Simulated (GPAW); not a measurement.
The system is NbAl3.

```xyz
4
Lattice="-1.9170 1.9170 4.2925 1.9170 -1.9170 4.2925 1.9170 1.9170 -4.2925" Properties=species:S:1:pos:R:3 pbc="T T T"
Nb    0.0000    0.0000    0.0000
Al    1.9170    0.0000    2.1462
Al    0.0000    1.9170    2.1462
Al    0.0000    0.0000    4.2925
```

The cell comes from a database or a generator and needn't be the stable form of this composition.

```yaml
Program: GPAW 26.7.0
Task: single point
Functional: PBE
Potentials_or_basis: GPAW PAW data sets (gpaw-data 1.2.1)
Cutoff: 600 eV
Basis: pw
k_mesh: 10 × 10 × 10
Occupations: fermi-dirac, width 0.05 eV
Spin: no spin polarisation
```

On this cell: pressure 2.0 GPa; largest force under 0.003 eV/Å; band gap on the k mesh none (metal or under the smearing width).

The same run follows on a disturbed copy (atoms moved at random, drawn with an rms of 0.05 Å):

```
Nb Al
1.0
    -1.91698    1.91698    4.29245
     1.91698   -1.91698    4.29245
     1.91698    1.91698   -4.29245
Nb Al
1 3
Direct
  0.01252 0.99349 0.00162
  0.26676 0.77860 0.54049
  0.74767 0.25350 0.50668
  0.52260 0.50509 0.01989
```

Question: What changes?

Answer: The energy (extrapolated to zero smearing) moves by +17.7 meV/atom; pressure 2.5 GPa; largest force 0.810 eV/Å; band gap on the k mesh none (metal or under the smearing width).

Forces on the atoms (eV/Å):
```
Nb   0.722  0.177 -0.248
Al  -0.761 -0.275  0.029
Al   0.217  0.409  0.329
Al  -0.178 -0.310 -0.110
```

Stress tensor (GPa, compression positive):
```
 2.65  0.35  0.24
 0.35  2.27 -0.18
 0.24 -0.18  2.60
```

Run times: of two timed runs behind this (PBE single point; inputs of 4 atoms), the shorter took 2.6 min of wall time and the longer 9.9 min, on one thread of Arm Neoverse V1 or Arm Neoverse V2. The hosts were shared, so the times are rough.
